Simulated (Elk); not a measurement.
## Momentum density of Sc (P6_3/mmc)

```
CELL_PARAMETERS angstrom
3.30900 0.00000 0.00000
-1.65450 2.86568 0.00000
0.00000 0.00000 5.27330
ATOMIC_POSITIONS crystal
Sc 0.33333 0.66667 0.25000
Sc 0.66667 0.33333 0.75000
```

Unless marked otherwise, the numbers come from LDA, all-electron APW+lo in Elk 11.2.3 with local patches, scalar-relativistic. k mesh 10×10×6, Fermi-Dirac smearing of 0.027 eV, RKmax 7.5. Cell and positions are as listed in the database, not relaxed.

The momentum density of the 22 electrons in bands (cores left out) is summed up to 8 bohr⁻¹ and integrated over planes: J(p) = ∬ ρ(p) d²p⊥, in electrons a cell per bohr⁻¹, impulse approximation, no correlation correction.

Q: What are the directional profiles (Cartesian directions)?

A: 

| p (bohr⁻¹) | J[x] | J[y] | J[z] |
| --- | --- | --- | --- |
| 0.00 | 9.312 | 9.738 | 10.532 |
| 0.25 | 9.197 | 9.081 | 8.707 |
| 0.50 | 7.886 | 7.533 | 7.554 |
| 0.75 | 5.613 | 5.685 | 5.905 |
| 1.00 | 4.161 | 4.326 | 4.147 |
| 1.25 | 3.144 | 3.128 | 3.194 |
| 1.50 | 2.356 | 2.242 | 2.203 |
| 1.75 | 1.573 | 1.589 | 1.596 |
| 2.00 | 1.044 | 1.094 | 1.128 |
| 2.25 | 0.733 | 0.742 | 0.698 |
| 2.50 | 0.538 | 0.496 | 0.517 |
| 2.75 | 0.342 | 0.345 | 0.341 |
| 3.00 | 0.233 | 0.252 | 0.251 |
| 3.25 | 0.189 | 0.189 | 0.200 |
| 3.50 | 0.167 | 0.154 | 0.141 |
| 3.75 | 0.122 | 0.124 | 0.131 |
| 4.00 | 0.100 | 0.108 | 0.105 |

Q: How many electrons have |p| along the first direction under 4 bohr⁻¹?

A: Twice the area under J[x] is 21.00 (the cutoff trims the planes, and the coarse grid in p adds an error of a per cent or so) of 22; the rest lies at higher momentum, in the tails that orthogonality to the cores and any tightly bound shells give, or beyond the cutoff.

Known limits: this read-out of Elk was held against a second program or published values on a few crystals only; momentum cutoff trims the tails of tight shells; anisotropy of a metal carries mesh noise.

The Elk run behind this (2 atoms in its input, one SCF iteration) took 85 s of wall time on one thread of Arm Neoverse V1. Launch command: `OMP_NUM_THREADS=1 elk`. The host was shared with other jobs.
